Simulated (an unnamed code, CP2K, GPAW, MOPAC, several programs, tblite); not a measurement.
## CaZn₂As₂ (P-3m1) from semi-empirical methods to plane-wave DFT

CaZn₂As₂ (started from an entry of an open crystallographic database), relaxed with r2SCAN in the unnamed code, was computed with several methods. Space group P-3m1 (No. 164), trigonal; conventional cell a = 4.147 Å, c = 6.988 Å, 20.82 Å³ an atom. Ca has 6 As at 3.00 Å; Zn has 4 As at 2.51–2.59 Å; As has 4 Zn at 2.51–2.59 Å and 3 Ca at 3.00 Å. Spin-unpolarised throughout; all numbers are computed.

```
Ca Zn As
1.0
     4.14711    0.00000    0.00000
    -2.07356    3.59151    0.00000
     0.00000    0.00000    6.98774
Ca Zn As
1 2 2
Direct
  0.00000 0.00000 0.00000
  0.33333 0.66667 0.63075
  0.66667 0.33333 0.36925
  0.33333 0.66667 0.25954
  0.66667 0.33333 0.74046
```

Gaps and times are for a single point on this cell; volume and bulk modulus come from each method's own relaxation or energy curve at fixed shape, which is too stiff where a cell has free coordinates or axes. Times are rough, from shared hosts (Arm Neoverse V1), and each method has its own mesh and cell size. A dagger marks a closed or tiny gap in a crystal that DFT finds insulating: a failure of the method or a wrong SCF state. A double dagger marks a value from a curve with shape and coordinates held. PM7 (MOPAC): levels, charges or heat of formation failed a check of plausibility, so no values are given. A star marks a curve whose lowest point is an end point. PM7 (MOPAC), GFN1-xTB (tblite), GFN2-xTB (tblite) treat a cluster of cells at its zone centre, which samples few k points: where these miss a band edge, the gap comes out too large for that reason alone. Gaps from k meshes are read at a limited set of points (mesh, symmetry points, PBE's band edges), so each method's own least gap may be somewhat smaller. xTB and the PM methods were fitted mostly to molecules, and can miss a solid's gap by electronvolts. Minimal bases can be far off for gaps. GLLB-SC's gap includes the derivative discontinuity. d marks a direct gap, i an indirect one (no mark: not told apart), a dash a value that wasn't computed or didn't pass its checks.

```csv
method,kind,gap (eV),own volume (Å³/atom),bulk modulus (GPa),atoms computed,processor time
"light PBE (260 eV, its own mesh)",light plane-wave,0.50 d,–,–,5,2.9 s
GFN1-xTB (tblite),tight binding,0.12†,–,–,90,–
GFN2-xTB (tblite),tight binding,0.00†,–,–,90,–
PBE/SZV (CP2K),small basis,0.99 d,22.78*‡,–,5,–
PBE,semilocal,0.45 d,21.35,61‡,5,22 s
PBE/DZVP (CP2K),small basis,0.50 d,21.66‡,63‡,5,–
r2SCAN,semilocal,0.87 d,20.82,69‡,5,52 s
GLLB-SC (GPAW),model potential,0.75,–,–,5,–
PM7 (MOPAC),semi-empirical,–,–,–,90,–
```

Against r2SCAN (0.87 eV) and with closed or daggered gaps left aside, the nearest gap at the points sampled is that of PBE/SZV (CP2K) (+0.12 eV) and the farthest that of PBE (-0.42 eV). r2SCAN is only a yardstick of convenience: semilocal gaps usually lie below measured ones, which GLLB-SC and hybrids aim to mend.

Volumes against r2SCAN's: PBE +2.6 %.

Spin-orbit coupling is left out.
